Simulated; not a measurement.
**SnO2: the effect of functional**

Crystal: SnO2.

```xyz
3
Lattice="0.0000 2.6246 2.6246 2.6246 0.0000 2.6246 2.6246 2.6246 0.0000" Properties=species:S:1:pos:R:3 pbc="T T T"
Sn    0.0000    0.0000    0.0000
O     3.9370    3.9370    3.9370
O     1.3123    1.3123    1.3123
```

Measurements of this composition are mostly on another form, of space group No. 136.

The cell isn't the ideal one: volume scaled by 1.06.

Alike in all runs:

| Property | Result |
| --- | --- |
| Program | unnamed code |
| Task | single point |
| Potentials or basis | all-electron LAPW, scalar-relativistic |
| Cutoff | 304 eV (chosen from the basis error) |
| Basis error allowed | 0.002 eV/atom |
| k mesh | 9 × 9 × 9 |
| Occupations | fermi-dirac, width 0.05 eV |
| Spin | no spin polarisation |

```csv
functional,pressure (GPa)
LDA,-20.4
PBEsol,-15.8
r2SCAN,?
```

What does the run with functional r2SCAN give?

Pressure -18.6 GPa.

Wall time of the runs with 3 atoms in the input: LDA single point, 3.8 s; r2SCAN single point, 5.2 s; PBEsol single point, 5.9 s. They ran on 2 threads of AMD EPYC 7R13 (Zen 3). This isn't a like-for-like benchmark. The hosts were shared with other jobs. The program was a development build.
